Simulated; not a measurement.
# Stress against strain in InSb

```
CELL_PARAMETERS angstrom
0.00000 3.23910 3.23910
3.23910 0.00000 3.23910
3.23910 3.23910 0.00000
ATOMIC_POSITIONS crystal
In 0.00000 0.00000 0.00000
Sb 0.75000 0.75000 0.75000
```

Atoms are numbered in the order listed.

Conventional cell: a = 6.478 Å, b = 6.478 Å, c = 6.478 Å, α = 90.00°, β = 90.00°, γ = 90.00°. In (atom 1) has 4 Sb at 2.81 Å as nearest neighbours. Around Sb (atom 2) lie 4 In at 2.81 Å.

The cell is COD entry 9008853, as deposited and not checked against the literature; nothing was relaxed.

No spin–orbit coupling, which matters for the heavy atoms here.

Level of theory: DFT, LDA, all-electron LAPW, scalar-relativistic.

Numerical set-up: a Γ-centred 10×10×10 k mesh, Fermi–Dirac smearing of 0.03 eV, basis error target 0.25 meV/atom, no spin polarisation.

The strain is applied along the Cartesian axes of the cell as listed (the other components stay zero). Fractional coordinates are held (clamped ions).

σ is the change of stress from the unstrained cell, whose pressure is -0.58 GPa (positive in compression); in σ tension is positive, so slopes are stress–strain coefficients at that pressure. In a metal the k mesh adds noise.

Only quantities that a quadratic follows smoothly over the whole series are listed; rougher ones are left out.

```tsv
εxx = εyy	σzz (GPa)	σxx (GPa)
-0.0300	-2.46	-3.38
-0.0100	-0.72	-1.02
0.0000	0.00	0.00
0.0100	0.64	0.92
0.0200	1.20	1.76
0.0300	1.69	2.51
```

(1) Fit the series and read off the stiffness at zero strain.

(2) One run, at εxx = εyy = -0.0200, is withheld. Predict its row.

Results:

(1) Least-squares fits y = p0 + p1 x + p2 x² to the rows give σzz (GPa): p1 = 69, p2 = -430; σxx (GPa): p1 = 98, p2 = -480. So 2 C12 = 69 GPa and C11 + C12 = 98 GPa.

(2) The fits give -1.55, -2.16; the run gave -1.54, -2.15.

Run times: 7 timed runs behind this (inputs of 2 atoms) took 66 to 80 s of wall time each (median 68 s), on one thread of Arm Neoverse V1 or Arm Neoverse V2. Launch command: `dft run input.yaml --threads 1 --pin off --max-ram 3072MiB --backend cpu --events-out ev --progress --plain --runs-dir out`. The hosts were shared, so the times are rough. The program was a development build.
